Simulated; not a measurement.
# Li2CuO2 (Immm): one cell, many starting occupations (series 2), part 3 of 3

Aim: start the open shells of Li2CuO2 (Immm) from different occupation matrices at one fixed cell, and see in which states the SCF ends. Cell and atoms stay fixed.

DFT PBE+U (U = 8 eV, J = 0.5 eV on Cu d), plane waves, PAW. Earlier steps stand in the parts before.

## 6. Random orbitals: drawn by pairs, first filling

input.yaml

```yaml
crystal:
  lattice:
    - [-1.43011015, 1.82724019, 4.6887005]
    - [1.43011015, -1.82724019, 4.6887005]
    - [1.43011015, 1.82724019, -4.6887005]
  atoms:
    - { symbol: Li, position: [0.7869, 0.2869, 0.5] }
    - { symbol: Li, position: [0.2131, 0.7131, 0.5] }
    - { symbol: Cu, position: [0.5, 0.0, 0.5], spin: 1.0, spin_axis: [1.0, 0.0, 0.0] }
    - { symbol: O, position: [0.3577, 0.3577, 0.0] }
    - { symbol: O, position: [0.6423, 0.6423, 0.0] }
basis:
  ecutwfc: 420
  ecutrho_ratio: 4
kpoints:
  mp_grid: { grid: [8, 8, 8] }
hamiltonian:
  xc: pbe
  hubbard:
    sites:
      - { site: 2, l: d, u: 8.0, j: 0.5, starting_ns: [{ occupation_matrix: s2 }] }
    occupation_matrices:
      s2:
        spinor_matrix:
          - [[0.61294, 0.0], [0.0, 0.0], [0.0, 0.0], [0.0, 0.0], [-0.20521, 0.0], [0.35706, 0.0], [0.0, 0.0], [0.0, 0.0], [0.0, 0.0], [0.20521, 0.0]]
          - [[0.0, 0.0], [0.97, 0.0], [0.0, 0.0], [0.0, 0.0], [0.0, 0.0], [0.0, 0.0], [0.0, 0.0], [0.0, 0.0], [0.0, 0.0], [0.0, 0.0]]
          - [[0.0, 0.0], [0.0, 0.0], [0.97, 0.0], [0.0, 0.0], [0.0, 0.0], [0.0, 0.0], [0.0, 0.0], [0.0, 0.0], [0.0, 0.0], [0.0, 0.0]]
          - [[0.0, 0.0], [0.0, 0.0], [0.0, 0.0], [0.97, 0.0], [0.0, 0.0], [0.0, 0.0], [0.0, 0.0], [0.0, 0.0], [0.0, 0.0], [0.0, 0.0]]
          - [[-0.20521, 0.0], [0.0, 0.0], [0.0, 0.0], [0.0, 0.0], [0.85206, 0.0], [0.20521, 0.0], [0.0, 0.0], [0.0, 0.0], [0.0, 0.0], [0.11794, 0.0]]
          - [[0.35706, 0.0], [0.0, 0.0], [0.0, 0.0], [0.0, 0.0], [0.20521, 0.0], [0.61294, 0.0], [0.0, 0.0], [0.0, 0.0], [0.0, 0.0], [-0.20521, 0.0]]
          - [[0.0, 0.0], [0.0, 0.0], [0.0, 0.0], [0.0, 0.0], [0.0, 0.0], [0.0, 0.0], [0.97, 0.0], [0.0, 0.0], [0.0, 0.0], [0.0, 0.0]]
          - [[0.0, 0.0], [0.0, 0.0], [0.0, 0.0], [0.0, 0.0], [0.0, 0.0], [0.0, 0.0], [0.0, 0.0], [0.97, 0.0], [0.0, 0.0], [0.0, 0.0]]
          - [[0.0, 0.0], [0.0, 0.0], [0.0, 0.0], [0.0, 0.0], [0.0, 0.0], [0.0, 0.0], [0.0, 0.0], [0.0, 0.0], [0.97, 0.0], [0.0, 0.0]]
          - [[0.20521, 0.0], [0.0, 0.0], [0.0, 0.0], [0.0, 0.0], [0.11794, 0.0], [-0.20521, 0.0], [0.0, 0.0], [0.0, 0.0], [0.0, 0.0], [0.85206, 0.0]]
    ns_hold: until_converged
scf:
  occupations: { method: gaussian, width: 0.05 }
  lower_state_search: "off"
  max_iter: 150
output:
  forces: true
  stress: true
  eigenvalues: true
  populations: true
  hubbard: { sites: [{ site: 2, l: d }] }
magnetization:
  noncollinear: true
  spin_orbit: true
```

The typed matrices put 0.97 on the chosen orbitals and 0.02 on the others, and are held until the SCF converges, then released. This run includes spin–orbit coupling.

Run with:

```console
dft run input.yaml --threads 4 --pin off --max-ram 6144MiB --backend cpu --events-out ev --progress --plain --runs-dir out
```

The log of the run:

```text
Warning: crystal.symmetry: narrowed to the stabiliser of the occupation matrices — unitary ops 4 → 2, anti-unitary 4 → 2; lowered by the specified shell (site 2, l: d); largest admitted image defect 8.9e-16, smallest excluded 4.1e-1 — at a splitting's scale: the group the occupation matrices' own texture admits
Warning: output.stress: scf.convergence.dr2_threshold = 1e-7 eV (the SCF's general default) is looser than the 5e-10 eV advised for a printed stress (1e-10 eV for each atom of the cell: 5). What an SCF threshold leaves in a stress goes as its square root, and in the free energy as the threshold itself, and one threshold admits the most on a small cell: of the crystals measured, under no hybrid functional and no lock of the moments, on runs that ended without the residual-converged pass, on stresses that held no estimate of that error, the worst erred by over 100 MPa in a component at 1e-7 eV an atom and by under 5 at 1e-10. Set scf.convergence.dr2_threshold to 5e-10 eV or tighter. The threshold is an SCF's pass mark: one that does not reach it within its budget of iterations ends unconverged, or closes short of it on a stop that the run arms, and scf.convergence.dr2_threshold's page says what that costs each kind of run
Warning: RAYON_NUM_THREADS=4 ignored (pool sized by the plan → 4); use --threads N
basis.fft_grid_basis auto: the FFT boxes are laid along the combinations [[1, 0, 1], [0, 1, 1], [0, 0, 1]] of the cell's own vectors, 3.654, 2.860 and 5.231 Å long. The dense box has 25×20×36 points. Along the cell's own vectors, as sized, it would have 36×36×36, 2.59 times as many. Of the 4 symmetry operations that the crystal satisfies within crystal.symmetry.tolerance (time reversal apart; of a slab, those that keep its plane) the dense box along the cell's own vectors carries 4, and the one as laid loses 2 of those. basis.fft_grid_basis: typed keeps the cell's own vectors: state it where this run's energies or levels are differenced outside the engine with another run's, or held beside a run that keeps those vectors.
Li: projections on atomic orbitals take those of the free atom 1s2 2s1, of charge +0.00 (hamiltonian.pseudopotentials.projection_atoms); the dataset's partial waves leave at most 7.1e-14 of an orbital's norm unspanned inside its sphere
Cu: projections on atomic orbitals take those of the free atom [Ne] 3s2 3p6 3d10 4s1, of charge +0.00 (hamiltonian.pseudopotentials.projection_atoms); the dataset's partial waves leave at most 2.0e-9 of an orbital's norm unspanned inside its sphere
O: projections on atomic orbitals take those of the free atom [He] 2s2 2p4, of charge +0.00 (hamiltonian.pseudopotentials.projection_atoms); the dataset's partial waves leave at most 1.5e-11 of an orbital's norm unspanned inside its sphere
[... 10 set-up lines as earlier in the session ...]
Crystal: 5 atoms, lattice volume = 49.009 Å³
Basis set: ecut = 420 eV, 949 PW (Γ), FFT grids on a1+a3, a2+a3, a3, exchange–correlation on 50×40×72 points (8 copies of the dense FFT grid, shifted against one another)
Bands: 48, of which v1, the nominal top of the filled ones, is band 37 counted from 1 (36 counted from 0)
Symmetry: 2 space group operations + 2 with time reversal
k-points: 150 of 512 (time reversal used)
Projection manifold: j_resolved (fully-relativistic pseudo-atomic orbitals)
[... 8 set-up lines as earlier in the session ...]
Starting moments: Σ|m| = 1 μB on 1 of 5 sites
[... 2 set-up lines as earlier in the session ...]
SCF iter   1: F=—  HF=-8169.301899 eV  |F-HF|=—  |Δ(HF+E_count)|=         —  Δρ=7.53e-2  dr2=4.06e0  dr2_m=2.65e-1  ethr=3.10e-3  |M|=9.99e-1 ∫|m|=1.03e0 μB  |m|>n=0.0e0 m-floor=0.0e0 τ_xc=1.8e-16 mc-row=0.0e0  β_m=1.00  ⟨swp⟩=7.3  Hψ=34173  notcnv=0  defer=231
preconditioner: auto → none  [insulator: Δε(μ)=1.279 eV  Ē_g=14.216 eV  σ=0.050 eV  W_gap=1.00  n_scr=10 (ndim 8)  ℏωp=26.5 eV  f_vac=0.000  D(μ)=0.00/eV (n_scr^D=0)  ε∞_Penn≈4.5]
SCF iter   2: F=—  HF=-8168.299172 eV  |F-HF|=—  |Δ(HF+E_count)|=    1.00e0  Δρ=4.76e-2  dr2=6.45e-1  dr2_m=7.24e-3  ethr=3.10e-3  |M|=9.91e-1 ∫|m|=1.03e0 μB  |m|>n=0.0e0 m-floor=0.0e0 τ_xc=5.5e-4 mc-row=0.0e0  β_m=0.30  ⟨swp⟩=2.8  Hψ=11639  notcnv=0  defer=608
preconditioner: auto → Kerker (q_TF=auto, 2.603 Å⁻¹)  [metal: Δε(μ)=0.029 eV  Ē_g=14.172 eV  σ=0.050 eV  W_gap=0.32  n_scr=10 (ndim 8)  ℏωp=26.5 eV  f_vac=0.003  D(μ)=1.03/eV (n_scr^D=6)]
spin=Noncollinear: Kerker preconditioning applied to the charge; magnetization (m_x, m_y, m_z) channels mix plain (no charge-response kernel on spin).
SCF iter   3: F=—  HF=-8168.305435 eV  |F-HF|=—  |Δ(HF+E_count)|=   6.26e-3  Δρ=2.86e-2  dr2=1.97e-1  dr2_m=2.74e-3  ethr=1.74e-3  |M|=9.93e-1 ∫|m|=1.03e0 μB  |m|>n=0.0e0 m-floor=0.0e0 τ_xc=9.6e-4 mc-row=0.0e0  β_m=0.30  ⟨swp⟩=2.3  Hψ=12553  notcnv=0  defer=602
SCF iter   4: F=—  HF=-8168.402394 eV  |F-HF|=—  |Δ(HF+E_count)|=   9.70e-2  Δρ=1.20e-2  dr2=4.21e-2  dr2_m=1.71e-3  ethr=5.32e-4  |M|=9.92e-1 ∫|m|=1.03e0 μB  |m|>n=0.0e0 m-floor=0.0e0 τ_xc=1.2e-3 mc-row=0.0e0  β_m=0.30  ⟨swp⟩=2.7  Hψ=11151  notcnv=0  defer=602
SCF iter   5: F=—  HF=-8168.449538 eV  |F-HF|=—  |Δ(HF+E_count)|=   4.71e-2  Δρ=6.83e-3  dr2=2.02e-2  dr2_m=4.57e-4  ethr=1.14e-4  |M|=9.94e-1 ∫|m|=1.03e0 μB  |m|>n=0.0e0 m-floor=0.0e0 τ_xc=1.4e-3 mc-row=0.0e0  β_m=1.00  ⟨swp⟩=2.2  Hψ=12731  notcnv=0  defer=556
SCF iter   6: F=—  HF=-8168.465310 eV  |F-HF|=—  |Δ(HF+E_count)|=   1.58e-2  Δρ=7.82e-3  dr2=2.50e-2  dr2_m=1.80e-3  ethr=5.45e-5  |M|=9.87e-1 ∫|m|=1.02e0 μB  |m|>n=0.0e0 m-floor=0.0e0 τ_xc=1.6e-3 mc-row=0.0e0  β_m=0.30  ⟨swp⟩=2.1  Hψ=11427  notcnv=0  defer=556
SCF iter   7: F=—  HF=-8168.470791 eV  |F-HF|=—  |Δ(HF+E_count)|=   5.48e-3  Δρ=2.46e-3  dr2=3.58e-3  dr2_m=2.71e-4  ethr=5.45e-5  |M|=9.95e-1 ∫|m|=1.03e0 μB  |m|>n=0.0e0 m-floor=0.0e0 τ_xc=1.7e-3 mc-row=0.0e0  β_m=1.00  ⟨swp⟩=2.0  Hψ=12550  notcnv=0  defer=556
SCF iter   8: F=—  HF=-8168.474045 eV  |F-HF|=—  |Δ(HF+E_count)|=   3.25e-3  Δρ=1.06e-3  dr2=6.06e-4  dr2_m=1.14e-5  ethr=9.66e-6  |M|=9.94e-1 ∫|m|=1.03e0 μB  |m|>n=0.0e0 m-floor=0.0e0 τ_xc=1.8e-3 mc-row=0.0e0  β_m=0.30  ⟨swp⟩=2.1  Hψ=8833  notcnv=0  defer=556
SCF iter   9: F=—  HF=-8168.476891 eV  |F-HF|=—  |Δ(HF+E_count)|=   2.85e-3  Δρ=1.02e-3  dr2=4.05e-4  dr2_m=6.10e-5  ethr=1.64e-6  |M|=9.93e-1 ∫|m|=1.03e0 μB  |m|>n=0.0e0 m-floor=0.0e0 τ_xc=1.9e-3 mc-row=0.0e0  β_m=0.30  ⟨swp⟩=2.0  Hψ=12331  notcnv=0  defer=556
Mixer restart at iter 9: flushing history
spin-set hold released at iteration 9 (site moments contracting): the magnetisation degrees of freedom join the quasi-Newton model from the next iteration; the mixer history was flushed
[... 40 lines left out ...]
iteration 47: the SCF's residuals had fallen too slowly under its mixing. It goes on by minimising its free energy, and can end on another state than longer mixing would; under `scf.algorithm: density_mixing` no SCF does so, but by `scf.convergence.dm_fallback`
[... 17 lines left out ...]
Mixer restart at iter 62: flushing history
SCF iter  63: F=—  HF=-8170.551058 eV  |F-HF|=—  |Δ(HF+E_count)|=         —  Δρ=2.19e-4  dr2=3.64e-7  dr2_m=5.78e-6  ethr=1.12e-11  |M|=9.95e-1 ∫|m|=1.08e0 μB  |m|>n=0.0e0 m-floor=0.0e0 τ_xc=1.2e-3 mc-row=0.0e0  ⟨swp⟩=5.4  Hψ=47196  notcnv=0
SCF iter  64: F=—  HF=-8170.551718 eV  |F-HF|=—  |Δ(HF+E_count)|=   6.61e-4  Δρ=3.51e-5  dr2=1.70e-7  dr2_m=1.87e-7  ethr=1.12e-11  |M|=9.95e-1 ∫|m|=1.08e0 μB  |m|>n=0.0e0 m-floor=0.0e0 τ_xc=1.2e-3 mc-row=0.0e0  ⟨swp⟩=2.9  Hψ=33315  notcnv=0
SCF iter  65: F=—  HF=-8170.551725 eV  |F-HF|=—  |Δ(HF+E_count)|=   6.44e-6  Δρ=4.06e-5  dr2=2.90e-8  dr2_m=1.87e-7  ethr=1.12e-11  |M|=9.94e-1 ∫|m|=1.08e0 μB  |m|>n=0.0e0 m-floor=0.0e0 τ_xc=1.3e-3 mc-row=0.0e0  ⟨swp⟩=3.7  Hψ=35744  notcnv=0
SCF iter  66: F=—  HF=-8170.551725 eV  |F-HF|=—  |Δ(HF+E_count)|=   1.09e-7  Δρ=1.27e-5  dr2=3.13e-8  dr2_m=2.00e-8  ethr=1.12e-11  |M|=9.94e-1 ∫|m|=1.08e0 μB  |m|>n=0.0e0 m-floor=0.0e0 τ_xc=1.3e-3 mc-row=0.0e0  ⟨swp⟩=1.7  Hψ=20934  notcnv=0
Mixer restart at iter 66: flushing history
SCF iter  67: F=—  HF=-8170.551716 eV  |F-HF|=—  |Δ(HF+E_count)|=         —  Δρ=3.46e-5  dr2=4.52e-8  dr2_m=1.79e-7  ethr=1.12e-11  |M|=9.94e-1 ∫|m|=1.08e0 μB  |m|>n=0.0e0 m-floor=0.0e0 τ_xc=1.3e-3 mc-row=0.0e0  ⟨swp⟩=4.3  Hψ=41033  notcnv=0
SCF iter  68: F=—  HF=-8170.551732 eV  |F-HF|=—  |Δ(HF+E_count)|=   1.65e-5  Δρ=2.28e-5  dr2=2.58e-7  dr2_m=4.03e-9  ethr=1.12e-11  |M|=9.94e-1 ∫|m|=1.08e0 μB  |m|>n=0.0e0 m-floor=0.0e0 τ_xc=1.3e-3 mc-row=0.0e0  ⟨swp⟩=1.6  Hψ=26791  notcnv=0
SCF iter  69: F=-8170.551732 eV  HF=-8170.551732 eV  |F-HF|=3.12e-9  |Δ(HF+E_count)|=   3.85e-8  Δρ=3.83e-6  dr2=4.07e-9  dr2_m=3.72e-10  ethr=1.12e-11  |M|=9.94e-1 ∫|m|=1.08e0 μB  |m|>n=0.0e0 m-floor=0.0e0 τ_xc=1.3e-3 mc-row=0.0e0  ⟨swp⟩=2.0  Hψ=22762  notcnv=0
SCF iter  70: F=-8170.551732 eV  HF=-8170.551732 eV  |F-HF|=3.12e-9  |Δ(HF+E_count)|=  1.82e-12  Δρ=3.83e-6  dr2=4.07e-9  dr2_m=3.72e-10  ethr=1.10e-11  |M|=9.94e-1 ∫|m|=1.08e0 μB  |m|>n=0.0e0 m-floor=0.0e0 τ_xc=1.3e-3 mc-row=0.0e0  ⟨swp⟩=2.0  Hψ=22728  notcnv=0
WARN: hamiltonian.hubbard: on 1 of 1 specified blocks the occupation matrix of this SCF's result fails the test of the specified filling. At site 2 (sites count from 0 in the list of atoms of the cell that this SCF solves) the least filled combination of the orbitals specified full has occupation 0.417, and the fullest combination of the orbitals specified empty has occupation 0.996; the filling counts as kept where the first is at least 0.75 and exceeds the second by more than 0.25. The state of this SCF's result may not hold the specified filling, though these bounds can also misjudge a state that does. This warning does not say which state is lower in energy, or whether the specified filling is a self-consistent state at all; see hamiltonian.hubbard.sites[].starting_ns, Limitations, and scf.initial_density.shell_occupations in the input reference
SCF 1 converged in 70 iterations: F = -8170.551732 eV  dr2 = 4.07e-9
SCF converged after 70 iterations
Stability not told: the SCF's own minimisation came to no verdict on its close; the lowest value that the minimisation read is 2.9e-3 (residual 3.6e-5): no lower mode is shown, and none is ruled out
Magnetization: |M| = 0.9944 μB,  M = (+0.9944, +0.0044, +0.0000) μB
Absolute magnetization: 1.0684 μB (∫|m|, with the PAW one-centre terms)
Moment direction: turned by 2.2346 rad
  site 0: m = (+0.0048, +0.0000, +0.0000) μB, |m| = 0.0048 μB  (R = 0.80 Å)
  site 1: m = (+0.0048, +0.0000, +0.0000) μB, |m| = 0.0048 μB  (R = 0.80 Å)
  site 2: m = (+0.6194, +0.0028, +0.0000) μB, |m| = 0.6194 μB  (R = 0.81 Å)
  site 3: m = (+0.1672, +0.0007, -0.0000) μB, |m| = 0.1672 μB  (R = 0.80 Å)
  site 4: m = (+0.1672, +0.0007, +0.0000) μB, |m| = 0.1672 μB  (R = 0.80 Å)
Free energy (F): -8170.551732 eV
Harris-Foulkes:  -8170.551732 eV  (|F-HF|=3.12e-9)
Internal energy: -8170.551732 eV  (E = F + TS)
E sigma→0 (E₀):  -8170.551732 eV
Fermi energy:    7.113522 eV
--- Per-component energies (eV) ---
  E_band       = -733.571665
  E_kinetic    = 694.723459
  E_local      = -6640.464414  (includes V_loc(G=0)·N_el)
  E_nonlocal   = 417.807453
  E_hartree    = 2850.669568
  E_xc         = -259.666167
  E_vxc        = -332.908602  (∫ρ·V_xc dr)
  E_hubbard    = 1.109669  (on-site DFT+U / exact-exchange correction)
  E_vhub       = -32.888461  (the Hubbard potential's part of the band-sum identity)
  E_paw        = -2017.802941  (= ΣΔE_a)
  E_vpaw       = -541.181611  (= ΣTr[D̂ρ^β])
  E_aug_tail   = 0.005224  (compensation charges beyond the density's cutoff)
  E_ewald      = -3216.933584
  E_smearing   = -0.000000  (= −TS)
  E_closure    = -0.000000  (closes the sum)
  Σ components = -8170.551732   (vs F -8170.551732, Δ=0.00e0)
--- DFT+U+J on-site energies (Liechtenstein; fll double counting; per corrected site; eV) ---
  site 2 (l=d): U=8.0000  J=0.5000  Tr N=9.3621  E_int=305.598601  E_dc=304.488932  E_U=1.109669
--- Hubbard shell moments (per corrected site; Tr N, ν in electrons; μ in μ_B) ---
  shell 0: Tr N=9.3621  μ_S=(+0.5749, +0.0026, +0.0000)  μ_L=(+0.0288, +0.0004, +0.0000)  μ=(+0.6037, +0.0030, +0.0000)  ν=0.0522 along (+1.000, +0.004, +0.000)
--- Specified on-site occupations, and those of the state reported ---
  electrons in the specified blocks: 8.7500 specified, 9.3621 found
  site 2 (l=d): largest change of an orbital's occupation 0.9761; electrons 8.7500 specified, 9.3621 found; spectral distance 0.4042
--- Forces (eV/Å), atoms counted from 1 ---
  atom   1  Li    -0.00000000    -0.00000000     0.05817728
  atom   2  Li     0.00000000     0.00000000    -0.05817728
  atom   3  Cu    -0.00000000     0.00000000     0.00000000
  atom   4  O     -0.00000000     0.00000000    -0.47996352
  atom   5  O      0.00000000     0.00000000     0.47996352
  max |Σ_I F_I| component: 1.08e-19 eV/Å
--- Stress (GPa, compression-positive) ---
        6.162829       0.000002       0.000000
        0.000027       1.494609      -0.000000
        0.000000      -0.000000       4.512785
  P = ⅓ Tr σ = 4.0567 GPa (40.567 kbar)
--- Band table (eV; the first three rows and the last of 150) ---
  k-point 0: bands = ["-106.1339", "-105.2953", "-64.9929", "-64.9086", "-62.5392", "-62.4630", "-61.9301", "-61.7951", "-37.3374", "-37.3297", "-37.1820", "-37.1750", "-11.5075", "-11.2323", "-10.5400", "-10.2437", "-1.5973", "-1.0437", "-0.9098", "0.0916", "0.3997", "0.6393", "0.8415", "1.0885", "1.2351", "2.7290", "3.0151", "3.0350", "4.0082", "4.0562", "4.1790", "4.1967", "4.8084", "4.8516", "5.1716", "5.1861", "5.9582", "8.2934", "8.9890", "9.1422", "12.5878", "12.6666", "16.8452", "16.8540", "17.2207", "17.3147", "18.3117", "18.4245"]
  k-point 1: bands = ["-106.1335", "-105.2949", "-64.9933", "-64.9097", "-62.5397", "-62.4640", "-61.9314", "-61.7949", "-37.3234", "-37.3157", "-37.1908", "-37.1838", "-11.3991", "-11.1216", "-10.5923", "-10.2280", "-1.4742", "-0.8812", "-0.7460", "0.1297", "0.4343", "0.6214", "0.7186", "1.0245", "1.1227", "2.7148", "2.9411", "3.0080", "3.9303", "4.0239", "4.1434", "4.1892", "4.3740", "4.4958", "4.6863", "4.9773", "5.9667", "8.2583", "9.5840", "9.7352", "13.2925", "13.3889", "15.6473", "15.6914", "18.0734", "18.1867", "18.2140", "18.3395"]
  k-point 2: bands = ["-106.1328", "-105.2943", "-64.9940", "-64.9123", "-62.5406", "-62.4663", "-61.9346", "-61.7945", "-37.2896", "-37.2821", "-37.2118", "-37.2046", "-11.1219", "-10.8380", "-10.7121", "-10.1939", "-1.1611", "-0.5086", "-0.3729", "0.2269", "0.2741", "0.5413", "0.5986", "0.6665", "1.0281", "2.6792", "2.7880", "3.0381", "3.3838", "3.4570", "3.7295", "3.9037", "4.1918", "4.3649", "4.5541", "4.6458", "5.9505", "8.2715", "10.3111", "10.3989", "14.5781", "14.6929", "15.2980", "15.4014", "17.2364", "17.3435", "17.3603", "17.4630"]
  k-point 149: bands = ["-106.1338", "-105.2952", "-64.9929", "-64.9086", "-62.5392", "-62.4630", "-61.9301", "-61.7951", "-37.3359", "-37.3281", "-37.1829", "-37.1759", "-11.2889", "-11.0071", "-10.8106", "-10.5237", "-1.5588", "-0.7908", "-0.6644", "0.2475", "0.5721", "0.6971", "0.8572", "1.1604", "1.2412", "2.8487", "2.9335", "2.9616", "3.1720", "3.2480", "3.8656", "4.1964", "4.3079", "4.6509", "5.1899", "5.3714", "6.5057", "8.6905", "10.0457", "10.2487", "12.6978", "12.7593", "16.5831", "16.5996", "17.5551", "17.6608", "18.3319", "18.4357"]
Occupation matrices written to <dir>
--- Löwdin populations: 5 sites ---
  site symbol       q [e]
     0     Li      2.2844
     1     Li      2.2844
     2     Cu     17.9332
     3      O      7.1180
     4      O      7.1180
  spilling = 0.007080 (of n_electrons = 37.000000)
--- Occupation matrices: 1 shell (run DFT+U table (all-electron-ortho-atomic); ε = 2.73e-3) ---
  Cu2 d_3D: site group D2h (mmm)
  Cu2 d_3D spinor Tr n = 9.3621  λ = 0.417 0.978 0.981 0.994 0.998 0.998 0.999 0.999 0.999 0.999  [xz 1.00 E1/2g(1.00) | 2× x2-y2 0.85 E1/2g(1.00) | xz 1.00 E1/2g(1.00) | 6× yz 0.33 E1/2g(1.00)]
  specified occupation → Cu2 d_3D spinor: matrix, ‖Δ‖_F = 1.1239, Tr Δ = -0.6121, displaced = 0.8589, d_λ = 0.4042; orbital distance = 1.4141
  Tr n, λ and their labels are of the run-group-symmetrised matrices; stabiliser: 4 of 16 elements of G0×{1,Θ} (closed), max defect 2.3e-15 at τ = 5.8e-4
```

Run time: 2.8 min. Hardware: 4 threads of AMD EPYC 9B45 (Zen 5), shared host; peak memory 2.2 GiB.

End state: a gap on the mesh of 1.22 eV, pressure 4.1 GPa, moments in spheres Cu3 (0.62, 0.00, 0.00) μB, largest force component 0.48 eV/Å, 2 symmetry operations imposed. The program reports that the typed filling wasn't kept.

How the shells are filled (orbitals counted by the eigenvalues of the occupation matrices):

| shell | channel | electrons | over 0.8 | 0.2 to 0.8 | under 0.2 |
| --- | --- | --- | --- | --- | --- |
| Cu 3d (atom 3) | both spins | 9.36 | 9 | 1 | 0 |

Spin moments on the atoms, as numbers:

| atom | x (μB) | y (μB) | z (μB) |
| --- | --- | --- | --- |
| Cu3 | 0.62 | 0.00 | 0.00 |
| O4 | 0.17 | 0.00 | 0.00 |
| O5 | 0.17 | 0.00 | 0.00 |

## 7. Results

The summary covers parts 1 to 3.

Energies count from the lowest free state with spin–orbit coupling and have the smearing extrapolated to zero.

| start | energy (meV/atom) | gap (eV) | pressure (GPa) | largest moment (μB) | SCF cycles | time |
| --- | --- | --- | --- | --- | --- | --- |
| random orbitals: single harmonics, first filling (earlier series) | 0.0 | 1.22 | 4.1 | 0.62 | 30 | 19 s |
| random orbitals: single harmonics, first filling | 0.0 | 1.22 | 4.1 | 0.62 | 27 | 15 s |
| random orbitals: single harmonics, second filling | 0.0 | 1.22 | 4.1 | 0.62 | 56 | 55 s |
| random orbitals: drawn by pairs, first filling | 0.0 | 1.22 | 4.1 | 0.62 | 70 | 2.8 min |
| random orbitals: fully mixed, one electron more | 0.0 | 1.22 | 4.1 | 0.62 | 28 | 15 s |
| random orbitals: fully mixed, first filling | 0.0 | 1.22 | 4.1 | 0.62 | 39 | 74 s |

The 6 free runs with spin–orbit coupling end within about 1 meV/atom of each other. The lowest state found need not be the ground state, and the geometry wasn't relaxed for any of them.
